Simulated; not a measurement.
## Levels of theory for CdO (rocksalt)

What experiment reports for this phase, and the runs try to reproduce:
- lattice constant a: 4.695 Å (cubic lattice constant; X-ray diffraction; Literature X-ray value quoted in the theory part; temperature and sample not stated; quoted in “The Band-Gap Studies of Short-Period CdO/MgO Superlattices”, 2021, pmc:8035356)

The calculated numbers come from a plane-wave code. (Simulation; no magnetic order is allowed.)

The cell is rocksalt CdO; cell and atoms were relaxed with r2SCAN. It is cubic, Fm-3m (No. 225); a = 4.706 Å in the conventional setting, 13.03 Å³ an atom. Cd has 6 O at 2.35 Å; O has 6 Cd at 2.35 Å.

Relaxed lattice by functional, symmetry kept:
```
functional    k mesh  a (Å)  volume (Å³/atom)
       PBE  10×10×10  4.768             13.55
    r2SCAN     8×8×8  4.706             13.03
```

Band edges at fixed r2SCAN geometry:
```json
{"level": "PBE", "k mesh": "10×10×10", "gap (eV)": "none (overlap 0.42)", "kind": "–", "edges": "–", "least direct gap (eV)": "–", "rough cost": "1.6 core-seconds"}
{"level": "PBE+SOC", "k mesh": "10×10×10", "gap (eV)": "none (overlap 0.44)", "kind": "–", "edges": "–", "least direct gap (eV)": "–", "rough cost": "8 core-seconds"}
{"level": "r2SCAN", "k mesh": "10×10×10", "gap (eV)": "0.10", "kind": "indirect", "edges": "L → Γ", "least direct gap (eV)": "1.45", "rough cost": "3 core-seconds"}
{"level": "HSE06", "k mesh": "6×6×6", "gap (eV)": "0.90", "kind": "indirect", "edges": "L → Γ", "least direct gap (eV)": "2.27", "rough cost": "30 core-seconds"}
```
All runs use a smearing of 0.02 eV.
Wave cutoffs: 420 eV, 500 eV (r2SCAN).
Costs come from shared machines and give only the order; PBE's includes the band path. The runs had 2 threads of Arm Neoverse V2 (shared host).

The HSE06 gap is indirect, 0.90 eV (L to Γ), below the direct gap of 2.27 eV at Γ. PBE+SOC gives no gap: the lowest nominally empty band dips 0.44 eV below the top of the last filled one (its bottom at Γ, the top at L), so the cell is a metal or semimetal at this level.

The levels disagree on the kind of gap: indirect with r2SCAN, HSE06; no gap with PBE, PBE+SOC.

Comparison with experiment:
- Lattice constant a, measured 4.695 Å: PBE 4.768 (+1.6 %), r2SCAN 4.706 (+0.2 %).
The calculated lattice is static; the measured one holds thermal expansion and zero-point motion. Reports marked as nanostructured, strained, doped, implanted or mixed samples, and transport gaps, were set aside.

Only the levels marked +SOC include spin-orbit coupling.

The meshes of the hybrids are coarse, so their gaps aren't converged to the digits shown.
